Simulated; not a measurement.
# TaS2 (P-3m1): settings compared, part 2 of 2

### Step 3. Single point, PBE

input.yaml reads:

```yaml
crystal:
  lattice:
    - [3.35, 0.0, 0.0]
    - [-1.675, 2.9011851027, 0.0]
    - [0.0, 0.0, 5.86]
  atoms:
    - { symbol: Ta, position: [0.0, 0.0, 0.0] }
    - { symbol: S, position: [0.6666666667, 0.3333333333, 0.75] }
    - { symbol: S, position: [0.3333333333, 0.6666666667, 0.25] }
kpoints:
  mp_grid: { grid: [4, 4, 2] }
scf:
  occupations: { method: fermi_dirac, width: 0.02 }
hamiltonian:
  xc: pbe
  pseudopotentials: { kind: all_electron, lapw: { basis_error: 0.002 } }
output:
  forces: true
  stress: true
  eigenvalues: true
```

Potentials or basis: all-electron LAPW, scalar-relativistic.

Started as:

```sh
dft run input.yaml --threads 2 --pin off --max-ram 6144MiB --backend cpu --events-out ev --progress --plain --runs-dir out
```

The log of the run:

```text
Warning: RAYON_NUM_THREADS=2 ignored (pool sized by the plan → 2); use --threads N
LAPW: plane waves up to 8.233 Å⁻¹, error target 2.0e-3 eV per atom; small_component_spin mean_spin; S in spheres of 1.032 Å, 14 of its electrons in bands, Dirac shells []; Ta in spheres of 1.394 Å, 37 of its electrons in bands, Dirac shells [] (how accurate: hamiltonian.pseudopotentials.lapw.basis_error, Limitations)
Engine: dft, aarch64-unknown-linux-gnu
Pseudopotentials: kind: all_electron
Pseudopotential: Ta, LAPW, valence charge 37, lapw/all_electron/scalar/gaussian/Ta, Koelling and Harmon's equation, gaussian nucleus
Pseudopotential: S, LAPW, valence charge 14, lapw/all_electron/scalar/gaussian/S, Koelling and Harmon's equation, gaussian nucleus
Functional definition: PBE
  parameter kappa = 0.804
  parameter beta = 0.06672455060314922
  exchange = pbe_x(kappa = kappa, mu = beta*pi^2/3)
  correlation = pbe_c(beta = beta)
Crystal: 3 atoms, lattice volume = 56.953 Å³
Basis set: ecut = 258.2748018246284 eV, 549 PW (Γ), exchange–correlation at level 2
Bands: 39, of which v1, the nominal top of the filled ones, is band 33 counted from 1 (32 counted from 0)
Symmetry: 12 space group operations
Space group: P-3m1 (ITA 164), of the structure as read, at distance tolerance 3.8e-5 Å
k-points: 8 of 32
Non-local potential: Ta, projectors of the file, none
Non-local potential: S, projectors of the file, none
Initial density: superposition of atomic densities (chi_scale 0.1, normalization cell, long waves kept (reshape's long-wave potential 0.17 eV rms))
Initial wavefunctions: plane waves of lowest kinetic energy (no species holds an atomic orbital)
Functional: x = pbe(κ = 0.804, μ = 0.2195149727645171), c = pbe(β = 0.06672455060314922)
iter 1 solved again at ethr=2.26e-3 eV; its pass at ethr=1.00e-1 eV (dr2=1.47e0 eV) is discarded
SCF iter   1: F=—  HF=-446298.052147 eV  |F-HF|=—  |Δ(HF+E_count)|=         —  Δρ=4.55e-2  dr2=1.47e0  ethr=2.26e-3  ⟨swp⟩=2.0  Hψ=2080  notcnv=0
preconditioner: auto → LDOS  [insulator: Δε(μ)=0.515 eV  Ē_g=16.439 eV  σ=0.020 eV  W_gap=0.73  n_scr=22 (ndim 8)  ℏωp=27.4 eV  f_vac=0.111  D(μ)=4.84/eV (n_scr^D=66)  ε∞_Penn≈3.8  β→1.0]
SCF iter   2: F=—  HF=-446297.655486 eV  |F-HF|=—  |Δ(HF+E_count)|=   3.97e-1  Δρ=2.89e-2  dr2=5.83e-1  ethr=2.26e-3  ⟨swp⟩=3.0  Hψ=1050  notcnv=0
SCF iter   3: F=—  HF=-446297.534312 eV  |F-HF|=—  |Δ(HF+E_count)|=   1.21e-1  Δρ=1.30e-2  dr2=1.70e-1  ethr=8.96e-4  ⟨swp⟩=3.0  Hψ=1007  notcnv=0
SCF iter   4: F=—  HF=-446297.488978 eV  |F-HF|=—  |Δ(HF+E_count)|=   4.53e-2  Δρ=8.66e-3  dr2=7.78e-2  ethr=2.62e-4  ⟨swp⟩=2.0  Hψ=932  notcnv=0
SCF iter   5: F=—  HF=-446297.457971 eV  |F-HF|=—  |Δ(HF+E_count)|=         —  Δρ=3.34e-3  dr2=1.98e-2  ethr=1.20e-4  ⟨swp⟩=2.0  Hψ=906  notcnv=0
the basis was enlarged: its passes take 1.6 MiB over the memory plan, 2 of 2 planned eigensolver slots
iter 6 solved again at ethr=2.05e-6 eV; its pass at ethr=3.04e-5 eV (dr2=1.33e-3 eV) is discarded
SCF iter   6: F=—  HF=-446297.455831 eV  |F-HF|=—  |Δ(HF+E_count)|=   2.14e-3  Δρ=8.37e-4  dr2=1.33e-3  ethr=2.05e-6  ⟨swp⟩=2.0  Hψ=1564  notcnv=0
SCF iter   7: F=—  HF=-446297.455666 eV  |F-HF|=—  |Δ(HF+E_count)|=   1.65e-4  Δρ=1.59e-4  dr2=2.89e-5  ethr=2.04e-6  ⟨swp⟩=2.0  Hψ=886  notcnv=0
SCF iter   8: F=—  HF=-446297.455669 eV  |F-HF|=—  |Δ(HF+E_count)|=   2.99e-6  Δρ=4.09e-5  dr2=6.50e-7  ethr=4.45e-8  ⟨swp⟩=3.0  Hψ=904  notcnv=0
SCF iter   9: F=-446297.455670 eV  HF=-446297.455670 eV  |F-HF|=1.92e-9  |Δ(HF+E_count)|=   1.07e-6  Δρ=4.69e-6  dr2=9.87e-9  ethr=1.00e-9  ⟨swp⟩=3.0  Hψ=952  notcnv=0
SCF 1 converged in 9 iterations: F = -446297.455670 eV  dr2 = 9.87e-9
SCF converged after 9 iterations
Free energy (F): -446297.455670 eV
Harris-Foulkes:  -446297.455670 eV  (|F-HF|=1.92e-9)
Internal energy: -446297.448912 eV  (E = F + TS)
E sigma→0 (E₀):  -446297.452291 eV
Entropy (-TS):   -0.006758 eV (-2.253 meV/atom)
Fermi energy:    12.830955 eV
--- Per-component energies (eV) ---
  E_band       = -4688.268971
  E_kinetic    = 495767.488054
  E_xc         = -10021.389626
  E_electrostatic = -932043.547339  (all electrons and nuclei)
  E_smearing   = -0.006758  (= −TS)
  E_closure    = 0.000000  (closes the sum)
  E_atoms      = -446276.534439  (free atoms, spherical and without spin; not in F)
  Σ components = -446297.455670   (vs F -446297.455670, Δ=0.00e0)
  Basis errors (estimates in eV, not in F): energy 9.2e-4 per atom: plane waves 8.3e-4 (4.8e-4 summed), levels above the bands 1.0e-158, relativity 7.6e-8, radial functions 8.6e-5, core shells 2.7e-6; eigenvalues (radial functions only) 2.8e-6; not estimated: angular momenta, meshes, grids; target (lapw.basis_error) 2.0e-3; muffin-tin radii S 1.032 Å, Ta 1.394 Å
--- Forces (eV/Å), atoms counted from 1 ---
  atom   1  Ta     0.00000000     0.00000000     0.00000000
  atom   2  S     -0.00000000     0.00000000    -1.18936197
  atom   3  S      0.00000000     0.00000000     1.18936197
  max |Σ_I F_I| component: 1.73e-18 eV/Å
--- Stress (GPa, compression-positive) ---
        8.256852      -0.000000       0.000000
       -0.000000       8.256852       0.000000
        0.000000       0.000000      12.618151
  P = ⅓ Tr σ = 9.7106 GPa (97.106 kbar)
--- Band table (eV; the first three rows and the last of 8) ---
  k-point 0: bands = ["-204.4968", "-204.4968", "-204.4797", "-204.4701", "-204.4701", "-192.5415", "-192.5415", "-137.3120", "-137.3120", "-137.3120", "-137.3120", "-137.3075", "-137.3075", "-55.5571", "-22.0595", "-22.0278", "-22.0278", "-7.4131", "-7.3806", "-7.3678", "-7.3678", "-7.3611", "-7.3488", "-7.3488", "-1.9024", "0.2011", "6.2562", "8.9624", "8.9624", "11.9124", "12.4738", "12.4738", "13.2351", "13.2351", "13.5060", "17.3304", "17.3304", "18.4180", "18.8235"]
  k-point 1: bands = ["-204.4968", "-204.4968", "-204.4797", "-204.4701", "-204.4701", "-192.5415", "-192.5415", "-137.3120", "-137.3120", "-137.3119", "-137.3119", "-137.3075", "-137.3075", "-55.5571", "-22.0597", "-22.0278", "-22.0278", "-7.4131", "-7.3806", "-7.3678", "-7.3678", "-7.3611", "-7.3488", "-7.3488", "-1.6394", "-0.2922", "7.4983", "8.9904", "8.9904", "9.6970", "12.3371", "12.3371", "13.2065", "13.2065", "14.4732", "17.7465", "17.7465", "18.6652", "20.3439"]
  k-point 2: bands = ["-204.4968", "-204.4968", "-204.4797", "-204.4701", "-204.4701", "-192.5415", "-192.5415", "-137.3120", "-137.3119", "-137.3119", "-137.3119", "-137.3075", "-137.3075", "-55.5505", "-22.1810", "-22.0628", "-22.0295", "-7.4031", "-7.3898", "-7.3711", "-7.3635", "-7.3560", "-7.3532", "-7.3496", "-1.0213", "0.1580", "7.2662", "8.1926", "8.9511", "9.2786", "11.0512", "11.4564", "12.7990", "14.8184", "14.8359", "17.5536", "17.6331", "20.2409", "20.9136"]
  k-point 7: bands = ["-204.4968", "-204.4968", "-204.4797", "-204.4701", "-204.4701", "-192.5415", "-192.5415", "-137.3120", "-137.3120", "-137.3120", "-137.3120", "-137.3075", "-137.3075", "-55.5439", "-22.2725", "-22.1566", "-21.9996", "-7.3988", "-7.3928", "-7.3701", "-7.3636", "-7.3556", "-7.3525", "-7.3505", "0.0286", "0.2187", "7.2141", "7.5325", "8.9870", "9.1785", "9.6198", "10.3691", "13.9883", "14.1352", "15.8999", "17.0799", "18.7435", "20.3529", "21.1812"]
```

Run time: 3.1 s. Hardware: 2 threads of Arm Neoverse V1, shared host; peak memory 0.28 GiB.

What came out:

| Property | Result |
| --- | --- |
| Free energy | -446297.4557 eV |
| Pressure | 9.7 GPa |
| Largest force | 1.189 eV/Å |
| Band gap on the k mesh | none (metal or under the smearing width) |

Forces on the atoms (eV/Å):
```
Ta   0.000  0.000  0.000
S    0.000  0.000 -1.189
S    0.000  0.000  1.189
```

Caveat: the k mesh is coarse (spacing up to 0.54 Å⁻¹), so the values aren't converged; this functional lacks dispersion, which binds the layers, so the pressure and a relaxed spacing across them are unreliable; forces of over 1 eV/Å show positions far from the minimum, so gaps and moduli don't describe the material at rest.

### Step 4. Single point, PBE

Changes to input.yaml since step 3:

```diff
@@ -10,8 +10,8 @@
 kpoints:
-  mp_grid: { grid: [4, 4, 2] }
+  mp_grid: { grid: [5, 5, 3] }
 scf:
-  occupations: { method: fermi_dirac, width: 0.02 }
+  occupations: { method: fermi_dirac, width: 0.03 }
 hamiltonian:
   xc: pbe
-  pseudopotentials: { kind: all_electron, lapw: { basis_error: 0.002 } }
+  pseudopotentials: { kind: all_electron, lapw: { basis_error: 0.003 } }
 output:
```

Started as:

```sh
dft run input.yaml --threads 2 --pin off --max-ram 6144MiB --backend cpu --events-out ev --progress --plain --runs-dir out
```

Wall time 3.7 s (2 threads of Arm Neoverse V1, shared host); peak memory 0.27 GiB.

It converged, with:

- Free energy: -446297.4533 eV
- Pressure: 9.5 GPa
- Largest force: 1.113 eV/Å
- Band gap on the k mesh: none (metal or under the smearing width)

Forces on the atoms (eV/Å):
```
Ta   0.000  0.000  0.000
S    0.000  0.000 -1.113
S    0.000  0.000  1.113
```

Stress tensor (GPa, compression positive):
```
 8.41  0.00  0.00
 0.00  8.41  0.00
 0.00  0.00 11.72
```

Levels at points of the mesh, in eV from the Fermi level:
| k point | band 29 | band 30 | band 31 | band 32 | band 33 | band 34 | band 35 | band 36 |
| --- | --- | --- | --- | --- | --- | --- | --- | --- |
| (0.00, 0.00, 0.00) | -4.26 | -1.34 | -0.78 | -0.78 | 0.04 | 0.04 | 0.30 | 4.10 |

Caveat: the k mesh is coarse (spacing up to 0.43 Å⁻¹), so the values aren't converged; this functional lacks dispersion, which binds the layers, so the pressure and a relaxed spacing across them are unreliable; forces of over 1 eV/Å show positions far from the minimum, so gaps and moduli don't describe the material at rest. The run has no spin-orbit coupling, so splittings on Ta are missing.

### Step 5. Overview

| task | level | potentials or basis | spin | cell | k mesh | cutoff (eV) | smearing | basis error allowed | mesh quality | gap on the mesh (eV) | pressure (GPa) | largest force (eV/Å) |
| --- | --- | --- | --- | --- | --- | --- | --- | --- | --- | --- | --- | --- |
| relaxation of cell and atoms | LDA | all-electron PAW datasets made for the crystal | collinear, random start | relaxed from: volume scaled by 0.92 | 9 × 9 × 5 | - | gaussian 0.05 eV | - | not flagged | - | 0.0 | - |
| single point | PBE | all-electron LAPW, scalar-relativistic | off | as given | 4 × 4 × 2 | 258 | fermi-dirac 0.02 eV | 0.002 eV/atom | coarse | none | 9.7 | 1.19 |
| single point | PBE | all-electron LAPW, scalar-relativistic | off | as given | 5 × 5 × 3 | 245 | fermi-dirac 0.03 eV | 0.003 eV/atom | coarse | none | 9.5 | 1.11 |

Caveats: some runs use coarse meshes; this functional lacks dispersion, which binds the layers, so the pressure and a relaxed spacing across them are unreliable (some runs); forces of over 1 eV/Å show positions far from the minimum, so gaps and moduli don't describe the material at rest (some runs); the program listed the state as in doubt (some runs); the starting moments weren't kept (some runs).

Compare energies only between runs with the same functional and basis.
